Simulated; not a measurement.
# Structures of TiRe: which is lowest?

Plane-wave DFT with scalar-relativistic PAW potentials, cutoff 500 eV, Γ-centred meshes chosen by cell and gap, Gaussian smearing with energies taken to zero width. Every cell was relaxed (cell and atoms) in a run of its own, within the symmetry of its start. Functional: r2SCAN.

Relaxed structures (starts from databases or built by putting these elements on another compound's sites):
A. P6_3/mmc, 4 atoms in the computed cell, a = 2.933 Å, c = 8.271 Å; sites (symmetry × multiplicity) Ti -3m. × 2, Re -6m2 × 2; start: built
B. Pm-3m, 2 atoms in the computed cell, a = 3.103 Å; sites (symmetry × multiplicity) Ti m-3m × 1, Re m-3m × 1; start: database

**Question.** Rank them by energy. Could pressure change the order?

**Answer.**
| structure | group | E − E(lowest) (meV/atom) | V (Å³/atom) | gap on mesh (eV) |
| --- | --- | --- | --- | --- |
| B | Pm-3m | 0.0 | 14.94 | 0.00 |
| A | P6_3/mmc | 404 | 15.41 | 0.00 |

B is lowest, 404 meV/atom under A. The lowest is also the densest of these, so pressure wouldn't bring one of the others in at first order. Other structures may lie lower than all of these, and vibrations aren't counted.

Spin-orbit coupling is left out, which matters for the bands of heavy elements.

Of two timed runs behind this (r2SCAN cell relaxation; inputs of 2 to 4 atoms), the shorter took 2.2 min of wall time and the longer 2.4 min, on one thread of Arm Neoverse N1 or Arm Neoverse V2. Launch command: `dft run input.yaml --threads 1 --pin off --max-ram 2560MiB --backend cpu --events-out ev --progress --plain --runs-dir out`. The hosts were shared, so the times are rough. The program was a development build.
